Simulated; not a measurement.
**Al2O3 (R3m), two-dimensional strain map**

Level of theory: DFT LDA, scalar-relativistic, plane waves, PAW. Cutoff 420 eV, Γ-centred 12×12×12 k-points, Gaussian smearing of 0.05 eV. No spin polarisation. Energies are free energies at this smearing, counted from the undisturbed cell; pressure is positive in compression.

The undisturbed cell (as given, not relaxed at this level; it stands at -3.9 GPa; this form isn't the usual structure):

```yaml
crystal:
  lattice:
    - [1.50084, 0.86651, 5.76671]
    - [-1.50084, 0.86651, 5.76671]
    - [0.00000, -1.73302, 5.76671]
  atoms:
    - { symbol: Al, position: [0.80706, 0.80706, 0.80706] }
    - { symbol: Al, position: [0.30674, 0.30674, 0.30674] }
    - { symbol: O, position: [0.97183, 0.97183, 0.97183] }
    - { symbol: O, position: [0.41788, 0.41788, 0.41788] }
    - { symbol: O, position: [0.19349, 0.19349, 0.19349] }
```

The cell is strained by p along both x and y and by q along z, fractional coordinates fixed. Points are written (p, q).

p was sampled at -0.030, -0.015, 0.000, 0.015, 0.030 and q at -0.030, -0.015, 0.000, 0.015, 0.030.

Task: Where on the computed points is the energy highest, and how high?

Result: At (0.030, 0.030): 66.5 meV/atom.

Task: Away from (0, 0), which computed point is lowest?

Result: (0.000, -0.015): -1.1 meV/atom.

The map, in meV/atom:

| p \ q | -0.030 | -0.015 | 0.000 | 0.015 | 0.030 |
| --- | --- | --- | --- | --- | --- |
| -0.030 | 36.3 | 26.0 | 21.8 | 23.2 | 29.7 |
| -0.015 | 10.8 | 3.5 | 2.0 | 5.8 | 14.5 |
| 0.000 | 3.4 | -1.1 | 0.0 | 6.2 | 16.9 |
| 0.015 | 11.7 | 10.1 | 13.7 | 22.1 | 34.9 |
| 0.030 | 34.0 | 35.0 | 41.1 | 51.7 | 66.5 |

Timing: 25 of the runs behind this (LDA single point; inputs of 5 atoms) took 18 to 35 s of wall time each (median 21 s), on one thread of Intel Xeon at 2.5 GHz (Skylake/Cascade Lake). Launch command: `dft run input.yaml --threads 1 --pin off --max-ram 2560MiB --backend cpu --events-out ev --progress --plain --runs-dir out`. The hosts were shared with other jobs. The program was a development build.
